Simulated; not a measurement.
The cell is a 4-atom cell of LiC (Immm) from a materials database; cell and atoms were relaxed with r2SCAN. Space group Immm (No. 71), orthorhombic; conventional cell a = 3.611 Å, b = 4.822 Å, c = 5.358 Å, 11.66 Å³ an atom. Li is surrounded by 6 C at 2.20–2.37 Å; C is surrounded by 1 C at 1.25 Å and 6 Li at 2.20–2.37 Å.

```
CELL_PARAMETERS angstrom
-1.80540 2.41098 2.67887
1.80540 -2.41098 2.67887
1.80540 2.41098 -2.67887
ATOMIC_POSITIONS crystal
Li 0.73875 0.23875 0.50000
Li 0.26125 0.76125 0.50000
C 0.87045 0.00000 0.87045
C 0.12955 0.00000 0.12955
```

The questions ask for values computed with an electronic-structure code on this geometry. Calculated for a static, non-magnetic cell.

Given (8×8×8 mesh): PBE gives an indirect gap of 3.33 eV, from W to Γ; the least direct gap is 3.62 eV at Γ.

(1) Estimate the gap with DDH-PBE0 on 6×6×6.

(2) Estimate the gap with LC-ωPBE on 6×6×6.

(3) Order these levels by the gap that they give, smallest first.
A. Hartree-Fock
B. LDA
C. PBE
D. HSE06
E. LC-ωPBE
F. DDH-PBE0
G. r2SCAN
H. PBE0

(4) What does G0W0@PBE with 345 empty bands, a screening cutoff of 220 eV and a 6×6×6 mesh give?

(5) What are ε∞ and the Born charges with r2SCAN?

(6) Relaxed again with PBEsol, is the cell stable at the zone centre, and where do its optical modes lie?

Answers

(1) The DDH-PBE0 gap is direct at Γ: 5.88 eV. The share of exact exchange is 0.304. The gap differs by +2.55 eV from PBE's.

(2) LC-ωPBE gives an indirect gap of 9.88 eV, from Γ to T; the least direct gap is 10.08 eV at Γ. The gap differs by +6.55 eV from PBE's.

(3) B (3.21 eV), C (3.33 eV), G (3.76 eV), D (4.73 eV), H (5.47 eV), F (5.88 eV), E (9.88 eV), A (10.81 eV).

(4) 5.50 eV (PBE's gap over the path plus the quasiparticle shift read on the mesh). The quasiparticle gap on this mesh is 5.54 eV (T–W (0.67 of the way from T) to T), against 3.37 eV from PBE: +2.17 eV. Renormalisation factors Z lie between 0.72 and 0.80. G0W0 here is at a finite number of bands, screening cutoff and k mesh, not at the basis limit.

(5) The clamped-ion dielectric constant comes out as 2.82, 3.59 and 3.01 along x, y and z. Born charges, averaged over directions: Li +0.94, C -0.94 e.

(6) All optical modes at Γ are real, from 290 to 1886 cm⁻¹ without the longitudinal term; this says nothing of other wave vectors. The long-range field leaves the highest mode where it is.

The meshes of the hybrids are coarse, so their gaps aren't converged to the digits shown.

Run times: 15 timed runs behind this took 1.3 s to 2.3 min of wall time each (median 40 s), on 2 threads of AMD EPYC 7R13 (Zen 3), plus one NVIDIA H100 GPU for 6 of the runs. For example: LDA single point, 1.3 s on 2 threads; r2SCAN single point, 3.1 s on 2 threads; PBEsol relaxation, 6 s on 2 threads; r2SCAN relaxation, 9.5 s on 2 threads; LC-wPBE single point, 51 s on one NVIDIA H100 GPU, with 2 threads; HSE06 single point, 1.9 min on one NVIDIA H100 GPU, with 2 threads. This isn't a like-for-like benchmark. The hosts were shared, so the times are rough. The program was a development build.
